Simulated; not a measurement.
## AgI (Iodargyrite) under changes of volume

One of the cells (34.302 Å³/atom); the others are scaled copies at fixed shape and fractional positions:

```xyz
4
Lattice="4.5900 0.0000 0.0000 -2.2950 3.9751 0.0000 0.0000 0.0000 7.5200" Properties=species:S:1:pos:R:3 pbc="T T T"
I     0.0000    2.6500    3.7600
I     2.2950    1.3250    0.0000
Ag    0.0000    2.6500    0.9776
Ag    2.2950    1.3250    4.7376
```

| Item | Value |
| --- | --- |
| Program | unnamed code |
| Functional | PBEsol |
| Potentials or basis | all-electron LAPW, scalar-relativistic |
| Cutoff | 255 eV (chosen from the basis error) |
| Basis error allowed | 0.001 eV/atom |
| k mesh | 7 × 7 × 4 |
| Occupations | fermi-dirac, width 0.05 eV |
| Spin | no spin polarisation |

```tsv
volume (Å³/atom)	energy over the lowest point (meV/atom)	pressure (GPa)	largest force (eV/Å)
32.243	6.02	1.5	0.102
32.929	1.33	0.7	0.094
33.616	0.00	0.0	0.086
34.302	1.61	-0.7	0.079
34.988	5.84	-1.3	0.073
35.674	12.34	-1.8	0.067
36.360	?	?	?
```

Task: What does the run at 36.360 Å³/atom give?

Result: Energy over the lowest point 20.83 meV/atom; pressure -2.2 GPa; largest force 0.061 eV/Å.

Worked out: A Birch-Murnaghan fit of order 3 (a polynomial in V^(-2/3)) to the other rows has its minimum at 33.57 Å³/atom with B0 = V·E''(V) = 34 GPa and B' = 5.2 at fixed shape and positions, which overstates the stiffness. It gives 20.86 meV/atom at 36.360 Å³/atom, against the run's 20.83, and -dE/dV = -2.2 GPa, against -2.2.

Energies are extrapolated to zero smearing.

The runs don't all hold the same shells in valence.

Time and hardware: 7 timed runs behind this (PBEsol single point; inputs of 4 atoms) needed 38 to 48 s of wall time each (median 38 s), on 2 threads of Arm Neoverse V2. Launch command: `dft run input.yaml --threads 2 --pin off --max-ram 8192MiB --backend cpu --events-out ev --progress --plain --runs-dir out`. The hosts were shared, so the times are rough. The program was a development build.
